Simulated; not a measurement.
# AlP: a jump of H, part 2 of 3

Aim: the barrier when interstitial H hops to an equivalent place in AlP, in a supercell of 32 host sites with charge -1. The ends are relaxed and joined by a climbing-image nudged elastic band.

DFT PBEsol, scalar-relativistic, plane waves, PAW.

### 6 The log goes on: H interstitial, charge -1, atoms relaxed

Output, continued:

```text
SCF iter   3: F=—  HF=-20259.330367 eV  |F-HF|=—  |Δ(HF+E_count)|=   9.64e-4  Δρ=7.31e-5  dr2=4.65e-5  ethr=3.26e-6  ⟨swp⟩=2.4  Hψ=960  notcnv=0  defer=218
SCF iter   4: F=-20259.330367 eV  HF=-20259.330367 eV  |F-HF|=8.63e-7  |Δ(HF+E_count)|=   3.75e-7  Δρ=2.34e-5  dr2=5.41e-6  ethr=6.51e-9  ⟨swp⟩=24.2  Hψ=9458  notcnv=0
SCF 9 converged in 4 iterations: F = -20259.330367 eV  dr2 = 5.41e-6
relax step   9: F+E_penalty+E_count = -20259.33036657 eV  Δ(F+E_penalty+E_count) = -9.724e-4 eV  max|allowed force component| = 8.822e-2 eV/Å  Δτ_max = 0.0521 Å  (4 SCF iters, dr2 threshold 8.47e-6 eV, accepted)
SCF iter   1: F=—  HF=-20259.337072 eV  |F-HF|=—  |Δ(HF+E_count)|=         —  Δρ=1.02e-3  dr2=5.06e-3  ethr=3.62e-5  ⟨swp⟩=4.0  Hψ=1649  notcnv=0  defer=218
preconditioner: auto → Resta (q_TF=auto, 2.084 Å⁻¹)  ε∞=4.9  [insulator: Δε(μ)=1.510 eV  Ē_g=8.402 eV  σ=0.020 eV  W_gap=1.00  n_scr=98 (ndim 8)  ℏωp=16.5 eV  f_vac=0.000  D(μ)=0.00/eV (n_scr^D=0)  ε∞_Penn≈4.9]
SCF iter   2: F=—  HF=-20259.336284 eV  |F-HF|=—  |Δ(HF+E_count)|=   7.88e-4  Δρ=5.64e-4  dr2=1.56e-3  ethr=3.89e-6  ⟨swp⟩=2.2  Hψ=1116  notcnv=0  defer=218
SCF iter   3: F=—  HF=-20259.335731 eV  |F-HF|=—  |Δ(HF+E_count)|=   5.53e-4  Δρ=3.40e-5  dr2=7.51e-6  ethr=1.20e-6  ⟨swp⟩=2.0  Hψ=960  notcnv=0  defer=218
SCF iter   4: F=-20259.335733 eV  HF=-20259.335733 eV  |F-HF|=8.92e-8  |Δ(HF+E_count)|=   1.43e-6  Δρ=1.07e-5  dr2=7.57e-7  ethr=2.18e-9  ⟨swp⟩=22.4  Hψ=8823  notcnv=0
SCF 10 converged in 4 iterations: F = -20259.335733 eV  dr2 = 7.57e-7
relax step  10: F+E_penalty+E_count = -20259.33573294 eV  Δ(F+E_penalty+E_count) = -5.366e-3 eV  max|allowed force component| = 1.553e-2 eV/Å  Δτ_max = 0.0326 Å  (4 SCF iters, dr2 threshold 2.84e-6 eV, accepted)
iter 1 solved again at ethr=5.85e-10 eV; its pass at ethr=3.10e-3 eV (dr2=7.61e-7 eV) is discarded
SCF iter   1: F=—  HF=-20259.335902 eV  |F-HF|=—  |Δ(HF+E_count)|=         —  Δρ=1.08e-5  dr2=7.64e-7  ethr=5.85e-10  ⟨swp⟩=1.0  Hψ=1872  notcnv=0
preconditioner: auto → Resta (q_TF=auto, 2.084 Å⁻¹)  ε∞=4.9  [insulator: Δε(μ)=1.510 eV  Ē_g=8.400 eV  σ=0.020 eV  W_gap=1.00  n_scr=98 (ndim 8)  ℏωp=16.5 eV  f_vac=0.000  D(μ)=0.00/eV (n_scr^D=0)  ε∞_Penn≈4.9]
SCF iter   2: F=—  HF=-20259.335733 eV  |F-HF|=—  |Δ(HF+E_count)|=   1.69e-4  Δρ=6.49e-6  dr2=2.91e-7  ethr=5.85e-10  ⟨swp⟩=2.1  Hψ=1086  notcnv=0
SCF iter   3: F=-20259.335733 eV  HF=-20259.335733 eV  |F-HF|=4.91e-9  |Δ(HF+E_count)|=   1.01e-7  Δρ=1.47e-6  dr2=2.53e-8  ethr=7.69e-11  ⟨swp⟩=8.0  Hψ=4792  notcnv=0
SCF 11 converged in 3 iterations: F = -20259.335733 eV  dr2 = 2.53e-8
relax step  11: F+E_penalty+E_count = -20259.33573306 eV  Δ(F+E_penalty+E_count) = -1.259e-7 eV  max|allowed force component| = 1.547e-2 eV/Å  Δτ_max = 0.0000 Å  (3 SCF iters, accepted)
SCF converged after 3 iterations
Free energy (F): -20259.335733 eV
Harris-Foulkes:  -20259.335733 eV  (|F-HF|=4.91e-9)
Internal energy: -20259.335733 eV  (E = F + TS)
E sigma→0 (E₀):  -20259.335733 eV
Fermi energy:    6.053819 eV
--- Per-component energies (eV) ---
  E_band       = 73.739431
  E_kinetic    = 1525.983133
  E_local      = -1329.469695  (includes V_loc(G=0)·N_el)
  E_nonlocal   = 720.691065
  E_hartree    = 402.243630
  E_xc         = -1627.018249
  E_vxc        = -1464.125325  (∫ρ·V_xc dr)
  E_paw        = -16146.011406  (= ΣΔE_a)
  E_vpaw       = -183.824861  (= ΣTr[D̂ρ^β])
  E_aug_tail   = -0.001141  (compensation charges beyond the density's cutoff)
  E_ewald      = -3806.796832
  E_core_change = 1.043762  (= ΣΔE_core)
  E_smearing   = -0.000000  (= −TS)
  E_closure    = 0.000000  (closes the sum)
  E_deformation_potential = -12.084615  (in the stress; not in F)
  Σ components = -20259.335733   (vs F -20259.335733, Δ=0.00e0)
--- Forces (eV/Å), atoms counted from 1 ---
  atom   1  Al     0.00040318    -0.00262682     0.00054873
  atom   2  Al     0.00231848     0.00071334     0.00342000
  atom   3  Al     0.00078343    -0.00348962    -0.00459420
  atom   4  Al     0.00011174     0.00144011     0.01062140
  atom   5  Al     0.00041504    -0.00059355    -0.00251349
  atom   6  Al     0.00061735     0.00700707     0.00365620
  atom   7  Al    -0.00032442    -0.00383556    -0.00010050
  atom   8  Al    -0.00196821     0.00083730     0.00192312
  atom   9  Al    -0.00006405    -0.00054217     0.00055530
  atom  10  Al     0.00095052     0.00086582    -0.00043126
  atom  11  Al    -0.00054672     0.00175600    -0.00092667
  atom  12  Al    -0.01547222     0.00754946    -0.00387580
  atom  13  Al     0.00036542     0.00195308    -0.00005919
  atom  14  Al     0.01362483     0.00856031    -0.00439268
  atom  15  Al     0.00027647    -0.00030366    -0.00676392
  atom  16  Al    -0.00069697     0.01132774     0.00205160
  atom  17  P     -0.00084034    -0.00031410     0.00143817
  atom  18  P     -0.00214349    -0.00172745    -0.00132296
  atom  19  P     -0.00003121     0.00076699     0.00409248
  atom  20  P      0.00087162    -0.00611010    -0.00545263
  atom  21  P     -0.00004234     0.00078215     0.00153127
  atom  22  P      0.00009057    -0.00210493    -0.00578125
  atom  23  P      0.00072204    -0.00029362     0.00082842
  atom  24  P      0.00403258     0.00149386     0.00229926
  atom  25  P      0.00023995     0.00245328    -0.00431657
  atom  26  P      0.00083106    -0.00108538     0.00097346
  atom  27  P      0.00092612    -0.00217479     0.00149143
  atom  28  P     -0.00086617    -0.00237009    -0.00341807
  atom  29  P     -0.00140552    -0.00258540     0.00083385
  atom  30  P     -0.00257796    -0.00038234    -0.00139961
  atom  31  P     -0.00044405    -0.00075004     0.00458443
  atom  32  P      0.00038882    -0.00079999    -0.00330775
  atom  33  H     -0.00054327    -0.01545068     0.00782398
  max |Σ_I F_I| component: 3.38e-5 eV/Å
--- Band table (eV; the first three rows and the last of 8) ---
  k-point 0: bands = ["-6.5923", "-5.9372", "-5.8740", "-4.9637", "-4.9532", "-4.9501", "-4.8539", "-4.6016", "-4.5945", "-4.5849", "-4.5440", "-4.5298", "-4.4568", "-4.2178", "-4.1828", "-3.8947", "-1.1040", "-0.6026", "-0.5491", "-0.5431", "-0.5345", "-0.5307", "-0.5275", "-0.4101", "-0.2507", "-0.1184", "0.4457", "0.5825", "0.6525", "1.3579", "1.4621", "1.4755", "1.6601", "1.7182", "2.7036", "2.8079", "2.8145", "2.8228", "2.9153", "2.9317", "3.2383", "3.3118", "3.3153", "3.3186", "3.3586", "3.3751", "3.4046", "3.4392", "3.4528", "3.5072", "3.5641", "3.5780", "4.0815", "4.0867", "4.2044", "4.2602", "4.2949", "4.4493", "4.5091", "4.5110", "4.6924", "4.7185", "4.9547", "5.1279", "5.2989", "6.8087", "6.8252", "6.8621", "7.1706", "7.1849", "7.2366", "7.3054", "7.3348", "7.3479", "7.7815", "8.0738", "8.1188", "8.1325", "8.1665", "8.1730", "8.2207", "8.2266", "8.2785", "8.3274", "8.3929", "8.4647", "8.8033", "8.9447", "8.9709", "9.1506", "9.2262", "9.5513", "9.6172", "9.6649", "9.6704", "9.7211", "9.7268", "9.7627"]
  k-point 1: bands = ["-6.4857", "-6.3247", "-5.3207", "-5.1650", "-4.9185", "-4.9074", "-4.9053", "-4.7749", "-4.7445", "-4.6911", "-4.3903", "-4.3745", "-4.3651", "-4.2650", "-4.2231", "-3.9006", "-1.0610", "-0.6575", "-0.6523", "-0.6114", "-0.5077", "-0.4216", "-0.1351", "-0.0168", "-0.0146", "0.0102", "0.0133", "0.1458", "0.2605", "0.3674", "2.0058", "2.0931", "2.1362", "2.1949", "2.2516", "2.2884", "2.8774", "2.8853", "2.8915", "3.0025", "3.0931", "3.1183", "3.2169", "3.3975", "3.4073", "3.4366", "3.5096", "3.5542", "3.6275", "3.7590", "3.8318", "3.8637", "3.8931", "4.0131", "4.0626", "4.1359", "4.1361", "4.1539", "4.3391", "4.4032", "4.6897", "4.8114", "4.8149", "5.0860", "5.2539", "6.9414", "6.9495", "6.9568", "7.0879", "7.1128", "7.1316", "7.2013", "7.2180", "7.2299", "7.3552", "7.4060", "7.4762", "7.6504", "8.6363", "8.7434", "8.9256", "8.9545", "8.9874", "9.0265", "9.1046", "9.1366", "9.1479", "9.2163", "9.2445", "9.3457", "9.5232", "9.5661", "9.5914", "9.6078", "9.6878", "9.6931", "9.8024", "9.8725"]
  k-point 2: bands = ["-6.0248", "-5.9751", "-5.4038", "-5.3920", "-5.3784", "-5.2783", "-5.0390", "-5.0184", "-4.6332", "-4.6238", "-4.5693", "-4.5400", "-4.4712", "-4.3502", "-4.1252", "-3.8934", "-0.5680", "-0.1857", "-0.1292", "-0.1073", "-0.0804", "-0.0259", "-0.0115", "0.1902", "0.5928", "0.9035", "1.0022", "1.1081", "1.1342", "1.1913", "1.5268", "1.5607", "1.5879", "1.6380", "1.6848", "1.7358", "1.9481", "2.0518", "2.1251", "2.1929", "2.5672", "2.5822", "2.9599", "3.0234", "3.0493", "3.0880", "3.1318", "3.2253", "3.2356", "3.2864", "3.3235", "3.3636", "3.5384", "3.5639", "3.6663", "3.7536", "3.8281", "3.8649", "3.9011", "4.0340", "4.2665", "4.3936", "4.5882", "4.7411", "5.2846", "7.5057", "7.5802", "7.6173", "7.7371", "7.8875", "7.9350", "8.0259", "8.0651", "8.1230", "8.1556", "8.2271", "8.6577", "9.0631", "9.1579", "9.4364", "9.4923", "9.6313", "9.7212", "9.7542", "9.7687", "9.7726", "9.8215", "9.8708", "9.9206", "9.9851", "9.9887", "10.0380", "10.0994", "10.2198", "10.2478", "10.3000", "10.3489", "10.4265"]
  k-point 7: bands = ["-5.9093", "-5.9010", "-5.7979", "-5.6829", "-4.9854", "-4.9773", "-4.8631", "-4.8478", "-4.8306", "-4.8145", "-4.7436", "-4.5447", "-4.3561", "-4.3327", "-4.2317", "-3.9507", "-0.4365", "-0.2384", "-0.1409", "-0.0979", "-0.0089", "0.1844", "0.2298", "0.3012", "0.4145", "0.4770", "0.5474", "0.8331", "1.3061", "1.5992", "1.6051", "1.7379", "1.8205", "1.8316", "1.8484", "1.9696", "2.0488", "2.0561", "2.1645", "2.2422", "2.2902", "2.2974", "2.4591", "2.4692", "2.6270", "2.6766", "2.8613", "2.8889", "3.3860", "3.3975", "3.5097", "3.6597", "3.7052", "3.7361", "3.7872", "3.8360", "4.0844", "4.1385", "4.1645", "4.2638", "4.2822", "4.3009", "4.3955", "4.8944", "5.1558", "7.4187", "7.4530", "7.5422", "7.8363", "8.1395", "8.1610", "8.3261", "8.3851", "8.3936", "8.4627", "8.5462", "8.5747", "8.6112", "8.6211", "8.7311", "8.9624", "9.0310", "9.0712", "9.1068", "9.6675", "9.8464", "9.8976", "9.9426", "9.9529", "10.0494", "10.0868", "10.1689", "10.2995", "10.3507", "10.4488", "10.5032", "10.5188", "10.6084"]
--- Relaxed structure (11 steps of the walk, 11 accepted, 0 SCFs on fresh bases) ---
  F+E_penalty+E_count = -20259.33573306 eV   max|allowed force component| = 1.547e-2 eV/Å
  atoms:
    - { symbol: Al, position: [0.16752046502535006, 0.3280194544704934, 0.5050698299778438] }
    - { symbol: Al, position: [0.16468162120533075, 0.3321158726177734, 1.0034692965681618] }
    - { symbol: Al, position: [0.16853055393608274, 0.831158230756309, 0.502004032028482] }
    - { symbol: Al, position: [0.16942759722825845, 0.8302568156866361, 1.0087001735754828] }
    - { symbol: Al, position: [0.6709611433226017, 0.32881101300284854, 0.5025824681471706] }
    - { symbol: Al, position: [0.663144692326081, 0.33653723785614653, 0.9901503285374244] }
    - { symbol: Al, position: [0.6715898400997695, 0.8321148989911104, 0.5050382002954683] }
    - { symbol: Al, position: [0.6675356819681579, 0.8349981912020119, 1.0034871828551617] }
    - { symbol: Al, position: [0.3359308503094547, 0.6637122488518111, 0.25543880569505034] }
    - { symbol: Al, position: [0.3388305200856616, 0.6606791604383837, 0.7554422496189748] }
    - { symbol: Al, position: [0.3344325694805561, 0.1661348873764451, 0.25220139324804314] }
    - { symbol: Al, position: [0.2837550465968752, 0.13579501646076464, 0.7470424839863048] }
    - { symbol: Al, position: [0.8335699318457227, 0.6652845394100261, 0.25219955089724183] }
    - { symbol: Al, position: [0.864025272522893, 0.7163962196478296, 0.7470101951434441] }
    - { symbol: Al, position: [0.8326791878744735, 0.16701623258478437, 0.25046166304889766] }
    - { symbol: Al, position: [0.8197783347960785, 0.1799233704136881, 0.7576111634256383] }
    - { symbol: P, position: [0.16487440468616038, 0.32965500482689086, 0.31660377804151657] }
    - { symbol: P, position: [0.15572555619871858, 0.33206862635822243, 0.817925801227125] }
    - { symbol: P, position: [0.16829914090368997, 0.8314021613828699, 0.3141461027358532] }
    - { symbol: P, position: [0.1783247285025184, 0.8213404571752554, 0.8250407949355917] }
    - { symbol: P, position: [0.6672811194413245, 0.3324417967173038, 0.3150166574378395] }
    - { symbol: P, position: [0.6481618859715321, 0.351743753806113, 0.8043669001686712] }
    - { symbol: P, position: [0.6700001161766334, 0.8348062702966057, 0.31657787607105337] }
    - { symbol: P, position: [0.6674057596685137, 0.8439831555154312, 0.8179663384882514] }
    - { symbol: P, position: [0.3362117596798051, 0.6634268818629385, 0.06991335319290404] }
    - { symbol: P, position: [0.3359324136691154, 0.66366984244865, 0.5662852735627809] }
    - { symbol: P, position: [0.3349503412244488, 0.1676661462806741, 0.06521072373816277] }
    - { symbol: P, position: [0.3384727585687417, 0.16375354742240011, 0.5619433533782983] }
    - { symbol: P, position: [0.8320226263600115, 0.6647451287580957, 0.06520428812735027] }
    - { symbol: P, position: [0.8359627810795491, 0.661319684321776, 0.561952899670224] }
    - { symbol: P, position: [0.8292488859142109, 0.17045014264260544, 0.06326345382806117] }
    - { symbol: P, position: [0.8356063622554142, 0.1640157696475581, 0.5687373680573009] }
    - { symbol: H, position: [0.01854629027626642, -0.018753426730450627, 0.6970347758902287] }
```

It took 36 s on 4 threads of AMD EPYC 9R45 (Zen 5), shared host; peak memory 2 GiB.

Step by step:

```csv
step,energy from step 1 (eV/cell),largest force component (eV/Å)
1,0.0000,0.6860
2,-0.3340,1.0227
3,-0.6523,1.0413
4,-0.9326,0.8632
5,-1.1241,0.5509
6,-1.2210,0.2331
7,-1.2862,0.2318
8,-1.3101,0.1460
9,-1.3110,0.0882
10,-1.3164,0.0155
11,-1.3164,0.0155
```

Step 1 is the start. Step 11 solves the same geometry again.

Largest move: H33, 1.13 Å.

The maps below use the cell's axes, with the origin moved to put the defect at the centre.

Density in a lattice plane of the grid's cell (edges 7.72 and 12.68 Å, at 0.494 of the third edge), which holds H.

Ten even steps from '0' (0.02 e/Å³) to '9' (1.50 e/Å³):
```
00000000000000
00011000001100
00122000012200
00121000012100
00000000000000
00010000000000
00121000012100
00242000013210
00121001112100
00000029310000
00000002100000
00011000001100
00122000012200
00121000012100
00000000000000
00010000000000
00121000012100
00233100023210
00121000012100
00000000000000
```
Columns run along the first of these edges and rows up along the second, over one cell in 14 and 20 even steps from the bottom left corner. Atoms in the plane (fractional): H at (0.51, 0.49).

ELF in the same plane.

Ten even steps from '0' (0.01) to '9' (1.00):
```
00121000012200
01465100147620
02798300279840
01687300168730
00232100013210
01454100024420
03787300157740
04898400169860
03786138547840
00221199932210
00121069712200
00476100026620
01798400169840
01687300168840
00232100023310
00354100024410
02677300157730
03798500379850
02788400278840
00232100023210
```
Columns run along the first of these edges and rows up along the second, over one cell in 14 and 20 even steps from the bottom left corner. Atoms in the plane (fractional): H at (0.51, 0.49).

Both are smooth fields of the valence electrons: close to the nuclei they are not physical.

The highest ELF values outside the cores: 1.00 at H; 0.95 on the P–Al line, 1.1 Å from P.

(Part 2 of 3 ends here.)
